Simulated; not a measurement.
**RbAu, one cell by several methods**

```
CELL_PARAMETERS angstrom
4.09800 0.00000 0.00000
0.00000 4.09800 0.00000
0.00000 0.00000 4.09800
ATOMIC_POSITIONS crystal
Rb 0.50000 0.50000 0.50000
Au 0.00000 0.00000 0.00000
```

Atoms are numbered in the order listed.

The cell is a measured one (Crystallography Open Database entry 1517938); the temperature and pressure of the measurement aren't taken into account, and nothing was relaxed.

Spin–orbit coupling is left out, though it moves levels of the heavy atoms by tenths of an eV or more.

Methods: DFT, PBE, PAW with the program's default frozen-core files, scalar-relativistic; DFT, PBE, all-electron LAPW, scalar-relativistic.

For PAW: a Γ-centred 9×9×9 k mesh, Fermi–Dirac smearing of 0.05 eV, cutoff 420 eV, no spin polarisation. LAPW targets a basis error of 1 meV/atom. The runs share mesh, smearing and spin set-up. Plane-wave (PAW) pressures include the program's estimate of the Pulay term.

Stress and pressure are positive in compression.

Levels count from the top of the valence band.

PAW results:

| quantity | PAW |
| --- | --- |
| pressure (GPa) | 1.00 |
| band gap (eV) | 0.227 |
| highest filled level at Γ (eV) | -2.562 |
| lowest empty level at Γ (eV) | 4.671 |
| highest filled level at X (eV) | -1.585 |
| lowest empty level at X (eV) | 0.227 |
| highest filled level at R (eV) | 0.000 |
| lowest empty level at R (eV) | 1.626 |

(1) What does all-electron LAPW give for the same quantities?

Results:

(1) 
```
                      quantity    LAPW
                pressure (GPa)    1.00
                 band gap (eV)   0.229
highest filled level at Γ (eV)  -2.560
  lowest empty level at Γ (eV)   4.673
highest filled level at X (eV)  -1.584
  lowest empty level at X (eV)   0.229
highest filled level at R (eV)   0.000
  lowest empty level at R (eV)   1.628
```

Time and hardware: of two timed runs behind this (inputs of 2 atoms), the shorter took 11 s of wall time and the longer 13 s, on one thread of Arm Neoverse V2. Launch command: `dft run input.yaml --threads 1 --pin off --max-ram 2048MiB --backend cpu --events-out ev --progress --plain --runs-dir out`. The hosts were shared with other jobs. The program was a development build.
